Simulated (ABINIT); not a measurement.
YN:

```xyz
2
Lattice="0.0000 2.4385 2.4385 2.4385 0.0000 2.4385 2.4385 2.4385 0.0000" Properties=species:S:1:pos:R:3 pbc="T T T"
Y     0.0000    0.0000    0.0000
N     2.4385    2.4385    2.4385
```

Base run:

- Program: ABINIT 10.8.3 (patched build)
- Functional: PBE
- Potentials or basis: JTH PAW PBE v2.0
- Cutoff: 707 eV
- k mesh: 9 × 9 × 9
- Occupations: fermi-dirac, width 0.05 eV
- Spin: no spin polarisation

Its results: band gap on the k mesh 0.24 eV, indirect (least direct gap 0.64 eV); pressure 2.9 GPa.

After a change of settings the same cell gave: band gap on the k mesh 0.16 eV, indirect (least direct gap 0.56 eV); pressure -2.2 GPa. Which change was it?
A. functional from PBE to LDA; potentials or basis from JTH PAW PBE v2.0 to JTH PAW LDA v2.0
B. functional from PBE to PBEsol
C. functional from PBE to r2SCAN; cutoff from 707 eV to 844 eV; fine-grid cutoff from 1306.15 eV to 1442.2 eV

B.

PBEsol binds more tightly than PBE, so the same cell stands under less pressure.

Caveats: the PAW data sets were made with another functional, which shifts forces and pressure a little (some runs).

Wall-clock times with 2 atoms in the input: LDA band structure, 44 s; PBE band structure, 46 s; PBEsol band structure, 50 s; r2SCAN band structure, 4.4 min. They ran on one thread of Arm Neoverse V2. Launch command: `abinit run.abi > log 2>&1`. Each time covers all that its run computed. The hosts were shared, so the times are rough.
